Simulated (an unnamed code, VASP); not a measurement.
# NbC (Niobocarbide): VASP and the unnamed code over several settings

```xyz
2
Lattice="0.0000 2.2346 2.2346 2.2346 0.0000 2.2346 2.2346 2.2346 0.0000" Properties=species:S:1:pos:R:3 pbc="T T T"
Nb    0.0000    0.0000    0.0000
C     2.2346    2.2346    2.2346
```

Single points on this cell with VASP 6.6.1 and the unnamed code. Each row is one pair of runs. Alike in all rows: spin: off; k mesh: 10 × 10 × 10; the unnamed code's potentials, cutoff: unnamed-code PAW, 420 eV.

| level | smearing | VASP's potentials, cutoff | gap on the k mesh at the Fermi level (eV), VASP | gap on the k mesh at the Fermi level (eV), the unnamed code | pressure (GPa), VASP | pressure (GPa), the unnamed code |
| --- | --- | --- | --- | --- | --- | --- |
| PBE | fermi-dirac, width 0.05 eV | VASP PAW PBE potentials, release 64 (Nb_sv, C), 520 eV | none | none | 2.7 | 3.2 |
| LDA | gaussian, width 0.02 eV | VASP PAW LDA potentials, release 64 (Nb_pv, C), 500 eV | none | none | -3.7 | -9.0 |
| PBE | gaussian, width 0.02 eV | VASP PAW PBE potentials, release 64 (Nb_sv, C), 520 eV | none | none | 2.2 | 3.2 |
| PBEsol | gaussian, width 0.05 eV | VASP PAW PBE potentials, release 64 (Nb_sv_GW, C_GW), 550 eV | none | none | -4.9 | -4.1 |

Pressure (GPa): the two programs differ by at most 5.35.

A gap of «none» marks a metal or a gap that the smearing closes.

Caveats: the PAW data sets were made with another functional, which shifts forces and pressure a little (VASP); the PAW data sets come from PBE, with cores solved anew for the run's functional, which leaves a small shift of forces and pressure (unnamed code).

The runs don't all hold the same shells in valence.

Wall times: PBEsol single point in the unnamed code, 0.61 s on 2 threads; LDA single point in the unnamed code, 0.77 s on 2 threads. Between them, the runs used 1 to 2 threads of various AMD EPYC and Intel Xeon processors. The hosts were shared, so the times are rough. The unnamed code was a development build.
